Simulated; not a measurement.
TiAs:

```
CELL_PARAMETERS angstrom
3.68019 0.00000 0.00000
-1.84009 3.18714 0.00000
0.00000 0.00000 6.02367
ATOMIC_POSITIONS crystal
As 0.33333 0.66667 0.25000
As 0.66667 0.33333 0.75000
Ti 0.00000 0.00000 0.00000
Ti 0.00000 0.00000 0.50000
```

The cell is a database's computed one.

Base run:

| Property | Result |
| --- | --- |
| Program | unnamed code |
| Functional | PBEsol |
| Potentials or basis | all-electron LAPW, scalar-relativistic |
| Cutoff | 244 eV |
| Density cutoff | 976 eV |
| Basis error allowed | 0.002 eV/atom |
| k mesh | 8 × 8 × 5 |
| Occupations | fermi-dirac, width 0.05 eV |
| Spin | no spin polarisation |
| Hubbard terms | Ti d U = 8 eV |

Its results: band gap on the k mesh none (metal or under the smearing width); pressure 11.3 GPa.

Task: After a change of settings the same cell gave: band gap on the k mesh none (metal or under the smearing width); pressure 6.3 GPa. Which change was it?
A. basis error allowed from 0.002 eV/atom to 0.001 eV/atom; hubbard terms from Ti d U = 8 eV to none
B. hubbard terms from Ti d U = 8 eV to Ti d U = 6 eV
C. hubbard terms from Ti d U = 8 eV to Ti d U = 2 eV

Result: B.

Caveats: U is the effective U less J, on atomic orbitals that reach past the spheres; U without spin polarisation on a metal has little footing; the U is typed as a test and isn't derived for this compound.

Not every run made on this cell is shown here.

Timing: 7 timed runs behind this (inputs of 4 atoms) took 12 to 39 s of wall time each (median 17 s), on 2 threads of various AMD EPYC and Arm Neoverse processors. For example: PBEsol single point, 12 s; PBEsol band structure, 38 s. This isn't a like-for-like benchmark. The hosts were shared with other jobs. The program was a development build.
